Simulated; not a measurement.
Run record: bands, slopes and optics on a fine k mesh of NiH (Fm-3m)

Computed with LDA, all-electron LAPW, scalar-relativistic; not a measurement.

The structure is one entry of a database and needn't be the stable phase.

Command line:

```sh
dft run input.yaml --threads 1 --pin off --max-ram 3072MiB --backend cpu --events-out ev --progress --plain --runs-dir out
```

Input file:

```yaml
crystal:
  lattice:
    - [0.0, 1.8386712457, 1.8386712457]
    - [1.8386712457, 0.0, 1.8386712457]
    - [1.8386712457, 1.8386712457, 0.0]
  atoms:
    - { symbol: Ni, position: [0.0, 0.0, 0.0] }
    - { symbol: H, position: [0.5, 0.5, 0.5] }
kpoints:
  mp_grid: { grid: [12, 12, 12] }
scf:
  occupations: { method: fermi_dirac, width: 0.0544 }
hamiltonian:
  xc: lda
  pseudopotentials: { kind: all_electron, lapw: { basis_error: 0.001 } }
output:
  forces: true
  stress: true
  eigenvalues: true
  eigenstates:
    nscf_kmesh: { grid: [20, 20, 20] }
    de_dk: true
    e_range: [-14, 14]
  optics:
    e_range: [0, 30]
    de: 0.2
    sigma: 0.15
    bands: { spectra_wanted_up_to: 30 }
    nscf_kmesh: { grid: [20, 20, 20] }
    drude_damping: 0.136
checkpoint:
  write: ck
  write_wavefunctions: false
```

Output:

```
Warning: RAYON_NUM_THREADS=1 ignored (pool sized by the plan → 1); use --threads N
LAPW: plane waves up to 9.195 Å⁻¹, error target 1.0e-3 eV per atom; small_component_spin mean_spin; H in spheres of 0.614 Å, 1 of its electrons in bands, Dirac shells []; Ni in spheres of 1.225 Å, 18 of its electrons in bands, ...
Engine: dft, x86_64-unknown-linux-gnu
Pseudopotentials: kind: all_electron
Pseudopotential: Ni, LAPW, valence charge 18, lapw/all_electron/scalar/gaussian/Ni, Koelling and Harmon's equation, gaussian nucleus
Pseudopotential: H, LAPW, valence charge 1, lapw/all_electron/scalar/gaussian/H, Koelling and Harmon's equation, gaussian nucleus
Functional definition: SPW92
  exchange = slater_x
  correlation = pw_c
Crystal: 2 atoms, lattice volume = 12.432 Å³
Basis set: ecut = 322.1223270441519 eV, 169 PW (Γ), exchange–correlation at level 2
Bands: 14, of which v1, the nominal top of the filled ones, is band 10 counted from 1 (9 counted from 0)
Symmetry: 48 space group operations
Space group: Fm-3m (ITA 225), of the structure as read, at distance tolerance 2.3e-5 Å
k-points: 72 of 1728
Non-local potential: Ni, projectors of the file, none
Non-local potential: H, projectors of the file, none
Initial density: superposition of atomic densities (chi_scale 0.1, normalization cell, long waves kept (reshape's long-wave potential 0.00 eV rms))
Initial wavefunctions: plane waves of lowest kinetic energy (no species holds an atomic orbital)
Functional: x = slater, c = lda
iter 1 solved again at ethr=1.37e-4 eV; its pass at ethr=1.00e-1 eV (dr2=2.61e-2 eV) is discarded
SCF iter   1: F=—  HF=-41332.597104 eV  |F-HF|=—  |Δ(HF+E_count)|=         —  Δρ=1.86e-2  dr2=2.60e-2  ethr=1.37e-4  ⟨swp⟩=3.0  Hψ=7643  notcnv=0
preconditioner: auto → none  [insulator: Δε(μ)=0.138 eV  Ē_g=14.556 eV  σ=0.054 eV  W_gap=0.55  n_scr=0 (ndim 8)  ℏωp=34.9 eV  f_vac=0.000  D(μ)=0.76/eV (n_scr^D=8)  ε∞_Penn≈6.8]
[... 4 lines left out ...]
SCF iter   5: F=—  HF=-41332.532440 eV  |F-HF|=—  |Δ(HF+E_count)|=   4.32e-6  Δρ=3.21e-5  dr2=4.87e-8  ethr=6.05e-9  ⟨swp⟩=2.0  Hψ=2660  notcnv=0
SCF iter   6: F=—  HF=-41332.532439 eV  |F-HF|=—  |Δ(HF+E_count)|=   1.37e-7  Δρ=4.54e-6  dr2=1.16e-9  ethr=2.56e-10  ⟨swp⟩=2.0  Hψ=2661  notcnv=0
SCF iter   7: F=—  HF=-41332.532439 eV  |F-HF|=—  |Δ(HF+E_count)|=  6.33e-10  Δρ=3.55e-7  dr2=9.12e-12  ethr=6.13e-12  ⟨swp⟩=2.2  Hψ=2675  notcnv=0
SCF iter   8: F=-41332.532439 eV  HF=-41332.532439 eV  |F-HF|=2.18e-11  |Δ(HF+E_count)|=  6.55e-11  Δρ=4.47e-8  dr2=1.10e-13  ethr=1.00e-12  ⟨swp⟩=2.0  Hψ=2660  notcnv=0
SCF 1 converged in 8 iterations: F = -41332.532439 eV  dr2 = 1.10e-13
the search or the solves at the SCF's close seem to have found levels that the self-consistency loop had missed (the run counts 1). By its estimate they hold under 1e-12 electrons; where the run keeps them, the occupations were ...
NSCF: frozen V_eff on 256 k-points
the basis was enlarged: its passes take 5.0 MiB over the memory plan, 1 of 1 planned eigensolver slots
NSCF: frozen V_eff on 256 k-points
SCF converged after 8 iterations
Free energy (F): -41332.532439 eV
Harris-Foulkes:  -41332.532439 eV  (|F-HF|=2.18e-11)
Internal energy: -41332.524845 eV  (E = F + TS)
E sigma→0 (E₀):  -41332.528642 eV
Entropy (-TS):   -0.007595 eV (-3.797 meV/atom)
Fermi energy:    17.199477 eV
--- Per-component energies (eV) ---
  E_band       = -290.194282
  E_kinetic    = 41973.702198
  E_xc         = -1674.310407
  E_electrostatic = -81631.916637  (all electrons and nuclei)
  E_smearing   = -0.007595  (= −TS)
  E_closure    = 0.000000  (closes the sum)
  Σ components = -41332.532439   (vs F -41332.532439, Δ=0.00e0)
  Basis errors (estimates in eV, not in F): energy 3.0e-4 per atom: plane waves 2.6e-4 (1.5e-4 summed), levels above the bands 2.4e-138, relativity 1.8e-9, radial functions 3.8e-5, core shells 2.8e-10; eigenvalues (radial ...
--- Forces (eV/Å), atoms counted from 1 ---
  atom   1  Ni    -0.00000000     0.00000000     0.00000000
  atom   2  H      0.00000000    -0.00000000    -0.00000000
  max |Σ_I F_I| component: 9.37e-31 eV/Å
--- Stress (GPa, compression-positive) ---
       -7.821672       0.000000      -0.000000
        0.000000      -7.821672      -0.000000
       -0.000000      -0.000000      -7.821672
  P = ⅓ Tr σ = -7.8217 GPa (-78.217 kbar)
--- Fermi surface from the table of eigenstates, both spin states counted (twice the sheets' area in a run without spin) ---
  How far the three rows differ hints at the mesh's error and does not bound it.
  reading                E - E_F (eV)   area (Å⁻²)  resistivity times mean free path along x, y, z (Ω·m²), under one mean free path over the surface
  by tetrahedra               -0.0171       44.213  6.9146e-16  6.9146e-16  6.9146e-16
  by the states' slopes       -0.0354       44.279  6.9043e-16  6.9043e-16  6.9043e-16
  on every second point        0.0109       44.159  6.9230e-16  6.9230e-16  6.9230e-16
```

The calculation finished and met its thresholds.

Head of eigenstates.tsv:

```
# spin	ik	k_frac_1	k_frac_2	k_frac_3	k_cart_x_inv_ang	k_cart_y_inv_ang	k_cart_z_inv_ang	n_plane_waves	band	set	set_size	e_ev	residual_ev	de_dk_x_ev_times_ang	de_dk_y_ev_t
# format = dft-eigenstates/6
# source = nscf_kmesh_points
# nscf_kmesh_grid = 20 20 20
# nscf_kmesh_shift = 0 0 0
# n_kpoints = 256
# n_rows = 2108
# fermi_ev = 1.71994765463347e1
# fermi_mp_grid = 12 12 12
# fermi_mp_shift = 0 0 0
# fermi_n_kpoints = 72
# fermi_n_bands = 14
# fermi_largest_filled_residual_ev = 2.851161677613041e-6
# n_electrons = 1.9e1
# occupation_method = fermi_dirac
# smearing_width_ev = 5.44e-2
# xc_rung = lda
# e_minus_fermi_range_ev = -1.4e1 1.4e1
# overlap = augmented
# smooth_dims = 15 15 15
# scf_smooth_dims = 15 15 15
# fft_grid_basis = 1 0 0 0 1 0 0 0 1
# n_bands_solved = 17
# n_bands_printed_max = 14
# set_resolution_ev = 3.532243811107607e-6
# degenerate_levels = group_imposed
```

### Fermi surface

Fermi surface of a crystal from Kohn-Sham levels and slopes on the fine mesh, each state quadratic over its cell; bands counted from the lowest that crosses; Cartesian axes as in the input.

```json
{"Fine mesh": "20, 20, 20", "Density of states at fermi level": "0.3717 states/eV/atom", "Sommerfeld coefficient": "0.8761 mJ/(mol-atom K²)", "Plasma energy (x, y, z)": "5.809, 5.809, 5.809 eV", "Fermi speed weighted by states": "0.4518 ×10⁶ m/s", "Fermi surface area mean of spins": "22.05 Å⁻²", "By tetrahedra resistivity times free path": "6.915, 6.915, 6.915 ×10⁻¹⁶ Ω·m²", "Conductivity over time (x, y, z)": "6.896, 6.896, 6.896 ×10²⁰ Ω⁻¹m⁻¹s⁻¹"}
```

| band | filled part | states (states/eV/cell) | speed (×10⁶ m/s) | area (Å⁻²) |
| --- | --- | --- | --- | --- |
| 1 | 0.5 | 0.7434 | 0.4518 | 22.05 |

Rigid-band curves:

States and squared plasma energy if the Fermi level is shifted in rigid bands.

* Fine mesh: 20, 20, 20

```tsv
level shift (eV)	density of states (states/eV/cell)	plasma squared x (eV²)
-1.5	2.86	34.02
-1.4	2.529	34.43
-1.3	2.234	33.14
-1.2	2.246	32.47
-1.1	2.217	32.88
-1	2.23	33.08
-0.9	2.336	33.47
-0.8	2.549	33.79
-0.7	2.961	33.83
-0.6	3.889	33.16
-0.5	4.597	30.43
-0.4	3.198	27.47
-0.3	2.033	27.54
-0.2	0.9801	28.84
-0.1	0.7885	30.61
0	0.7423	33.79
0.1	0.6984	37.44
0.2	0.6449	40.28
0.3	0.5997	42.64
0.4	0.5614	44.78
0.5	0.5227	46.49
0.6	0.4875	48.16
0.7	0.459	50.24
0.8	0.4373	52.65
0.9	0.4163	54.55
1	0.3914	55.27
1.1	0.3652	55.15
1.2	0.3416	54.84
1.3	0.3231	54.83
1.4	0.3085	55.13
1.5	0.2933	55.15
```

Optical constants:

Independent-particle optical response of a crystal from Kohn-Sham bands on the fine mesh with a Drude term, no local fields or excitons; normal incidence from vacuum, light polarised along x.

```
Fine mesh              : 20, 20, 20
Line width             : 0.15 eV
Drude damping          : 0.136 eV
Further gaussian width : 0.3 eV
```

| photon energy (eV) | refractive index | extinction | reflectivity | loss function | absorption (×10⁵ cm⁻¹) |
| --- | --- | --- | --- | --- | --- |
| 1.2 | 2.388 | 4.731 | 0.7179 | 0.0286 | 5.754 |
| 2.4 | 1.906 | 2.465 | 0.475 | 0.0997 | 5.997 |
| 3.6 | 1.561 | 1.414 | 0.2704 | 0.2244 | 5.158 |
| 4.8 | 2.021 | 1.299 | 0.2525 | 0.1576 | 6.322 |
| 6 | 2.021 | 0.972 | 0.1974 | 0.1553 | 5.912 |
| 7.2 | 2.265 | 1.126 | 0.2404 | 0.1246 | 8.215 |
| 8.4 | 2.199 | 1.656 | 0.3222 | 0.1268 | 14.1 |
| 9.6 | 1.619 | 1.501 | 0.2894 | 0.2045 | 14.61 |
| 10.8 | 1.845 | 1.639 | 0.3155 | 0.1631 | 17.95 |
| 12 | 1.269 | 1.775 | 0.3883 | 0.1988 | 21.59 |
| 13.2 | 1.032 | 1.551 | 0.3684 | 0.2658 | 20.75 |
| 14.4 | 0.901 | 1.405 | 0.355 | 0.3263 | 20.5 |
| 15.6 | 0.728 | 1.331 | 0.3876 | 0.366 | 21.04 |
| 16.8 | 0.659 | 1.05 | 0.3161 | 0.5865 | 17.87 |
| 18 | 0.644 | 0.864 | 0.2531 | 0.8247 | 15.77 |
| 19.2 | 0.697 | 0.792 | 0.205 | 0.892 | 15.4 |
| 20.4 | 0.635 | 0.772 | 0.2228 | 0.9822 | 15.96 |
| 21.6 | 0.614 | 0.668 | 0.1951 | 1.212 | 14.62 |
| 22.8 | 0.624 | 0.522 | 0.1424 | 1.488 | 12.07 |
| 24 | 0.68 | 0.5 | 0.1146 | 1.34 | 12.16 |
| 25.2 | 0.652 | 0.445 | 0.1092 | 1.496 | 11.37 |
| 26.4 | 0.735 | 0.384 | 0.0689 | 1.193 | 10.27 |
| 27.6 | 0.729 | 0.34 | 0.0608 | 1.183 | 9.516 |
| 28.8 | 0.809 | 0.327 | 0.0426 | 0.9139 | 9.559 |
| 30 | 0.781 | 0.281 | 0.039 | 0.9242 | 8.542 |

Caveats: these sums move with the mesh, by several per cent and more for small sheets; spectra summed at the mesh points alone; Drude weight from the Fermi-surface sum.

Cost: 30 s on 1 thread of Intel(R) Xeon(R) 6975P-C (Granite Rapids), on a shared host, peak memory 0.36 GiB.
